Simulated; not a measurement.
HfRe₂: competing structures

These are results of an electronic-structure code, DFT PBE, scalar-relativistic, plane waves, PAW, not measurements. All cells share a 420 eV cutoff and Γ-centred k meshes spaced at most 0.3 Å⁻¹ (0.19 for metals, 2π included).

Temperature and zero-point effects are left out. Larger cells and other orderings weren't all tried, so the list isn't exhaustive. For metals, differences of a few meV/atom aren't resolved. Spin–orbit coupling is left out. No run is spin-polarised.

```csv
#,started from,space group,atoms,V (Å³/atom),ΔE (meV/atom),gap on mesh (eV)
1,database cell,P6_3/mmc (No. 194),12,17.3,0,0.00
2,"rutile type, changed",P4_2/mnm (No. 136),6,22.7,2355,0.00
```

The lowest structure: Space group P6_3/mmc (No. 194), hexagonal, a = 5.274 Å, c = 8.644 Å. Hf is coordinated by 12 Re at 3.08–3.10 Å and 4 Hf at 3.23–3.25 Å; Re on Wyckoff site a (2 atoms of the primitive cell) has 6 Re at 2.67 Å and 6 Hf at 3.09 Å; Re on Wyckoff site h (6 atoms of the primitive cell) has 6 Re at 2.55–2.72 Å and 6 Hf at 3.08–3.10 Å. Its energy against the elements is -0.38 eV/atom. The zero of energy is the lowest elemental structures computed at the same level; no fitted shifts are applied.

```
Hf Re
1.0
     5.27351    0.00000    0.00000
    -2.63676    4.56700    0.00000
     0.00000    0.00000    8.64373
Hf Re
4 8
Direct
  0.33333 0.66667 0.06229
  0.66667 0.33333 0.56229
  0.66667 0.33333 0.93771
  0.33333 0.66667 0.43772
  0.00000 0.00000 0.00000
  0.00000 0.00000 0.50000
  0.82806 0.65613 0.25000
  0.17194 0.82806 0.75000
  0.65613 0.82806 0.75000
  0.34387 0.17194 0.25000
  0.82806 0.17194 0.25000
  0.17194 0.34387 0.75000
```

The second: Space group P4_2/mnm (No. 136), tetragonal, a = 5.212 Å, c = 5.007 Å. Hf is coordinated by 2 Re at 2.56 Å and 4 Re at 2.75 Å; around Re lie 1 Re at 2.25 Å, 1 Hf at 2.56 Å and 2 Hf at 2.75 Å.

Timing: 6 of the runs behind this (inputs of 2 to 12 atoms) needed 9.5 s to 25 min of wall time each (median 52 s), on 1 to 8 threads of various AMD EPYC, Arm Neoverse and Intel Xeon processors (where recorded). Launch command of the longest: `dft run input.yaml --threads 1 --pin off --max-ram 2560MiB --backend cpu --events-out ev --progress --plain --runs-dir out`. Some hosts were shared with other jobs. The program was a development build.
